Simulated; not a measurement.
# K3ScV2O8, one structure, two calculations

Cell: a computed structure from the Materials Project (it need not be an observed phase), taken as it stands.

```cif
data_K3ScV2O8
_symmetry_space_group_name_H-M 'P-3m1'
_symmetry_Int_Tables_number 164
_cell_length_a 5.8339
_cell_length_b 5.8339
_cell_length_c 7.4869
_cell_angle_alpha 90.000
_cell_angle_beta 90.000
_cell_angle_gamma 120.000
loop_
_atom_site_label
_atom_site_type_symbol
_atom_site_symmetry_multiplicity
_atom_site_Wyckoff_symbol
_atom_site_fract_x
_atom_site_fract_y
_atom_site_fract_z
K1 K 2 d 0.3333 0.6667 0.6765
K3 K 1 a 0.0000 0.0000 0.0000
Sc Sc 1 b 0.0000 0.0000 0.5000
V V 2 d 0.3333 0.6667 0.2462
O7 O 2 d 0.3333 0.6667 0.0217
O9 O 6 i 0.1696 0.8304 0.3302
```

One atom of each set is listed.

First run. All values are calculated (DFT, PBE, plane waves and PAW, scalar-relativistic, 420 eV cutoff, Γ-centred 5×5×3 k-points, Fermi–Dirac smearing 0.02 eV), not measured.

```tsv
site	V_zz (10²¹ V/m²)	η
K1	-0.25	0.00
K3	-1.56	0.00
Sc	-0.77	0.00
V	-3.20	0.00
O7	0.48	0.00
O9	2.60	0.83
```

Second run. The same atoms and settings, except that the functional is r2SCAN and the cutoff is 500 eV.

Problem. What does the second run give?

Solution. 

| site | V_zz | η | change of V_zz |
| --- | --- | --- | --- |
| K1 | -0.25 | 0.00 | 0.00 |
| K3 | -1.63 | 0.00 | -0.07 |
| Sc | -0.76 | 0.00 | +0.01 |
| V | -2.99 | 0.00 | +0.21 |
| O7 | 0.81 | 0.00 | +0.33 |
| O9 | 2.81 | 0.75 | +0.21 |

The largest change of V_zz is on O7, from 0.48 to 0.81. In per cent, |V_zz| changes by +4 on K, -2 on Sc, -7 on V, +8 on O (all sites that start above 0.5).

For the first run: The largest force is 1.1 eV/Å, so the atoms aren't at the calculated equilibrium and relaxing them would move these values.
For the second run: At this cell the r2SCAN pressure is -6 GPa, so with r2SCAN the cell would shrink if it were relaxed. The entry's cell may itself be off. The largest force is 1.6 eV/Å, so the atoms aren't at the calculated equilibrium and relaxing them would move these values.

Of two timed runs behind this (inputs of 14 atoms), the shorter took 23 s of wall time and the longer 43 s, on one thread of Arm Neoverse V1. Launch command: `dft run input.yaml --threads 1 --pin off --max-ram 2560MiB --backend cpu --events-out ev --progress --plain --runs-dir out`. The hosts were shared, and the program was a development build.
